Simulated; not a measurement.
Input file:

```yaml
crystal:
  lattice:
    - [4.2841455755, 0.0, 0.0]
    - [-2.1420727877, 3.7101789019, 0.0]
    - [0.0, 0.0, 5.30849696]
  atoms:
    - { symbol: Sn, position: [0.3333333333, 0.6666666667, 0.25] }
    - { symbol: Sn, position: [0.6666666667, 0.3333333333, 0.75] }
    - { symbol: Au, position: [0.0, 0.0, 0.0] }
    - { symbol: Au, position: [0.0, 0.0, 0.5] }
basis:
  ecutwfc: 420
kpoints:
  mp_grid: { grid: [12, 12, 8] }
hamiltonian:
  xc: pbesol
scf:
  occupations: { method: gaussian, width: 0.1 }
output:
  forces: true
  stress: true
  eigenvalues: true
```

It can be run as
```bash
dft run input.yaml --threads 1 --pin off --backend cpu --events-out ev --progress --plain --runs-dir out  # memory cap (--max-ram) not shown
```

All numbers below come from DFT PBEsol, scalar-relativistic, plane waves, PAW.

Abridged output:

```
Pseudopotentials: kind: paw
Pseudopotential: Sn, paw, valence charge 14, recommended cutoff 420 eV (normal)
Pseudopotential: Au, paw, valence charge 19, recommended cutoff 420 eV (normal)
Functional definition: PBEsol
Crystal: 4 atoms, lattice volume = 84.378 Å³
Basis set: ecut = 420 eV, 1631 PW (Γ), exchange–correlation on 60×60×72 points (8 copies of the dense FFT grid, shifted against one another)
Bands: 40, of which v1, the nominal top of the filled ones, is band 33 counted from 1 (32 counted from 0)
Symmetry: 24 space group operations
Space group: P63/mmc (ITA 194), of the structure as read, at distance tolerance 4.4e-5 Å
k-points: 95 of 1152
Initial density: superposition of atomic densities (neutral atoms: chi_scale 0, normalization atom), corrected by the library's trained network
Initial wavefunctions: pseudopotential atomic-orbital guess
Functional: x = pbesol(κ = 0.804, μ = 0.12345679), c = pbesol(β = 0.046)
SCF iter   1: F=—  HF=-37914.388312 eV  |F-HF|=—  |Δ(HF+E_count)|=         —  Δρ=3.48e-3  dr2=6.63e-3  ethr=1.77e-3  ⟨swp⟩=6.9  Hψ=15580  notcnv=0  defer=14
SCF iter   2: F=—  HF=-37914.388109 eV  |F-HF|=—  |Δ(HF+E_count)|=   2.03e-4  Δρ=2.34e-3  dr2=3.70e-3  ethr=1.00e-5  ⟨swp⟩=2.1  Hψ=7351  notcnv=0  defer=96
SCF iter   3: F=—  HF=-37914.386081 eV  |F-HF|=—  |Δ(HF+E_count)|=   2.03e-3  Δρ=2.67e-4  dr2=4.52e-5  ethr=5.61e-6  ⟨swp⟩=2.0  Hψ=5975  notcnv=0  defer=96
SCF iter   4: F=—  HF=-37914.386065 eV  |F-HF|=—  |Δ(HF+E_count)|=   1.59e-5  Δρ=9.17e-5  dr2=7.41e-6  ethr=6.85e-8  ⟨swp⟩=2.0  Hψ=6551  notcnv=0  defer=96
SCF iter   5: F=—  HF=-37914.386064 eV  |F-HF|=—  |Δ(HF+E_count)|=   1.79e-6  Δρ=1.38e-5  dr2=1.55e-7  ethr=1.12e-8  ⟨swp⟩=2.9  Hψ=6761  notcnv=0  defer=96
SCF iter   6: F=-37914.386064 eV  HF=-37914.386064 eV  |F-HF|=1.20e-9  |Δ(HF+E_count)|=   2.73e-8  Δρ=2.13e-6  dr2=3.50e-9  ethr=1.52e-10  ⟨swp⟩=9.3  Hψ=16790  notcnv=0
SCF 1 converged in 6 iterations: F = -37914.386064 eV  dr2 = 3.50e-9
SCF converged after 6 iterations
Free energy (F): -37914.386064 eV
Harris-Foulkes:  -37914.386064 eV  (|F-HF|=1.20e-9)
Internal energy: -37914.379058 eV  (E = F + TS)
E sigma→0 (E₀):  -37914.382561 eV
Entropy (-TS):   -0.007005 eV (-1.751 meV/atom)
Fermi energy:    15.612737 eV
--- Per-component energies (eV) ---
  E_band       = -682.807893
  E_kinetic    = 1589.771588
  E_local      = -6071.497001  (includes V_loc(G=0)·N_el)
  E_nonlocal   = 90.608402
  E_hartree    = 2947.533199
  E_xc         = -1215.405431
  E_vxc        = -748.283150  (∫ρ·V_xc dr)
  E_paw        = -27262.525144  (= ΣΔE_a)
  E_vpaw       = -1438.481490  (= ΣTr[D̂ρ^β])
  E_aug_tail   = 0.002677  (compensation charges beyond the density's cutoff)
  E_ewald      = -7994.055987
  E_core_change = 1.188638  (= ΣΔE_core)
  E_smearing   = -0.007005  (= −TS)
--- Forces (eV/Å), atoms counted from 1 ---
  atom   1  Sn     0.00000000     0.00000000     0.00000000
  atom   2  Sn     0.00000000     0.00000000     0.00000000
  atom   3  Au     0.00000000     0.00000000     0.00000000
  atom   4  Au     0.00000000     0.00000000     0.00000000
--- Stress (GPa, compression-positive) ---
        6.084821       0.000000       0.000000
        0.000000       6.084821       0.000000
        0.000000       0.000000      11.325473
  P = ⅓ Tr σ = 7.8317 GPa (78.317 kbar)
--- Band table (eV; the first three rows and the last of 95) ---
  k-point 0: bands = ["-91.0124", "-90.9981", "-42.5843", "-42.3988", "-42.3988", "-42.3707", "-42.3707", "-42.2841", "-6.0379", "-6.0379", "-6.0105", "-6.0105", "-6.0003", "-6.0003", "-5.9900", "-5.9621", "-5.9513", "-5.9513", "4.0444", "8.1568", "8.8383", "8.8383", "9.0797", "9.1685", "9.7447", "9.7447", "10.6330", "10.6330", "11.7944", "11.7944", "15.1162", "16.2892", "16.2892", "18.2865", "18.8239", "18.9619", "18.9619", "19.9914", "21.5439", "21.5439"]
  k-point 1: bands = ["-91.0119", "-90.9987", "-42.5730", "-42.3977", "-42.3977", "-42.3718", "-42.3718", "-42.2957", "-6.0370", "-6.0370", "-6.0116", "-6.0116", "-5.9983", "-5.9983", "-5.9888", "-5.9630", "-5.9531", "-5.9531", "4.1417", "8.1265", "8.2784", "8.9047", "8.9047", "9.7897", "9.7897", "10.0260", "10.5729", "10.5729", "11.6370", "11.6370", "14.9459", "16.4892", "16.4892", "18.5521", "18.5784", "18.9410", "18.9410", "19.9523", "21.4879", "21.4879"]
  k-point 2: bands = ["-91.0103", "-91.0002", "-42.5409", "-42.3947", "-42.3947", "-42.3748", "-42.3748", "-42.3287", "-6.0344", "-6.0344", "-6.0148", "-6.0148", "-5.9929", "-5.9929", "-5.9853", "-5.9656", "-5.9584", "-5.9584", "4.4286", "7.1597", "8.6343", "9.0979", "9.0979", "9.9224", "9.9224", "10.3970", "10.3970", "10.5579", "11.2564", "11.2564", "14.7817", "16.9953", "16.9953", "17.8848", "18.8555", "18.8555", "19.2133", "19.9791", "21.3706", "21.3706"]
  k-point 94: bands = ["-91.0053", "-91.0053", "-42.4353", "-42.4353", "-42.3853", "-42.3853", "-42.3852", "-42.3852", "-6.0092", "-6.0092", "-6.0005", "-6.0005", "-5.9971", "-5.9971", "-5.9954", "-5.9954", "-5.9518", "-5.9518", "7.0944", "7.0944", "9.4020", "9.4020", "9.6343", "9.6343", "10.1003", "10.1003", "10.5384", "10.5384", "10.5399", "10.5399", "12.2368", "12.2368", "13.1397", "13.1397", "21.1242", "21.1242", "21.7997", "21.7997", "22.9675", "22.9675"]
```

The calculation finished and met its thresholds.

Spin–orbit coupling is left out, which can shift energies with elements as heavy as these.

Cost: the PBEsol single point behind this (4 atoms in its input) took 27 s on one thread (processor not recorded). The program was a development build.
